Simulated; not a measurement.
**Deforming YTl**

```xyz
2
Lattice="3.7510 0.0000 0.0000 0.0000 3.7510 0.0000 0.0000 0.0000 3.7510" Properties=species:S:1:pos:R:3 pbc="T T T"
Y     1.8755    1.8755    1.8755
Tl    0.0000    0.0000    0.0000
```

Atoms are numbered in the order listed.

The cell is COD entry 1527195, as deposited and not checked against the literature; nothing was relaxed.

Spin–orbit coupling is left out, though it moves levels of the heavy atoms by tenths of an eV or more.

The calculation used DFT, PBE, all-electron LAPW, scalar-relativistic.

Sampling and basis: a Γ-centred 11×11×11 k mesh, Fermi–Dirac smearing of 0.08 eV, basis error target 0.25 meV/atom, no spin polarisation.

The unchanged cell is at 2.41 GPa.

In a metal, stresses and small energies carry noise from the k mesh.

x, y and z are the Cartesian axes of the cell as listed; fractional coordinates follow a strain, and an engineering shear is twice the off-diagonal strain component.

(1) One change gave: energy change under 1 meV/atom; stress change (xx, yy, zz, yz, xz, xy) 0.01, 0.01, 0.01, 0.00, 0.00, -0.39 GPa, compression positive. Which change was it?
A. xy engineering shear strain of +1 %
B. z strained by +1 % at fixed volume
C. atom 1 (Y) moved by (0.0500, 0.0000, 0.0000) Å

Answers

(1) A. For z strained by +1 % at fixed volume: energy change under 1 meV/atom; stress change (xx, yy, zz, yz, xz, xy) 0.07, 0.07, -0.13, 0.00, 0.00, 0.00 GPa, compression positive. For atom 1 (Y) moved by (0.0500, 0.0000, 0.0000) Å: energy change +2 meV/atom; stress change (xx, yy, zz, yz, xz, xy) 0.01, 0.05, 0.05, 0.00, 0.00, 0.00 GPa, compression positive; change of the force on Y1 (-0.126, 0.000, 0.000) eV/Å.

Timing: 4 timed runs behind this (inputs of 2 atoms) took 32 to 74 s of wall time each, on one thread (processor not recorded). The program was a development build.
